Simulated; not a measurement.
Crystal: Cd2TeSe.

```
Te Cd Se
1.0
     4.49985    0.00000    0.00000
     0.00000    4.49985    0.00000
     0.00000    0.00000    6.32643
Te Cd Se
1 2 1
Direct
  0.00000 0.00000 0.50000
  0.00000 0.50000 0.23232
  0.50000 0.00000 0.76768
  0.50000 0.50000 0.00000
```

The cell comes from a database or a generator and needn't be the stable form of this composition.

| Quantity | Value |
| --- | --- |
| Program | unnamed code |
| Task | single point |
| Functional | PBE |
| Potentials or basis | built-in PAW |
| Cutoff | 420 eV (not typed: the program's choice for these potentials) |
| k mesh | 6 × 6 × 4 |
| Occupations | fermi-dirac, width 0.05 eV |
| Spin | no spin polarisation |

On this cell: pressure 1.1 GPa; largest force 0.012 eV/Å; band gap on the k mesh 0.46 eV, direct.

The same run follows on a disturbed copy (atoms moved at random, drawn with an rms of 0.05 Å):

```
Te Cd Se
1.0
     4.49985    0.00000    0.00000
     0.00000    4.49985    0.00000
     0.00000    0.00000    6.32643
Te Cd Se
1 2 1
Direct
  0.99880 0.00238 0.50037
  0.99098 0.49670 0.23104
  0.50794 0.00389 0.76614
  0.49984 0.49337 0.00175
```

Q: What does the disturbed cell give?

A: The energy moves by +3.5 meV/atom; pressure 1.2 GPa; largest force 0.299 eV/Å; band gap on the k mesh 0.45 eV, direct.

Forces on the atoms (eV/Å):
```
Te   0.200 -0.155 -0.045
Cd   0.150  0.102  0.079
Cd  -0.173 -0.171  0.057
Se  -0.177  0.224 -0.091
```

Stress tensor (GPa, compression positive):
```
 1.40 -0.02 -0.04
-0.02  0.95  0.09
-0.04  0.09  1.22
```

Caveats: spin-orbit coupling is left out, which moves the levels of the heavy elements.

Timing: of two timed runs behind this (PBE single point; inputs of 4 atoms), the shorter took 7.4 s of wall time and the longer 18 s, on 2 threads of Intel Xeon Platinum 8488C (Sapphire Rapids). Launch command: `dft run input.yaml --threads 2 --pin off --max-ram 5120MiB --backend cpu --events-out ev --progress --plain --runs-dir out`. The hosts were shared with other jobs. The program was a development build.
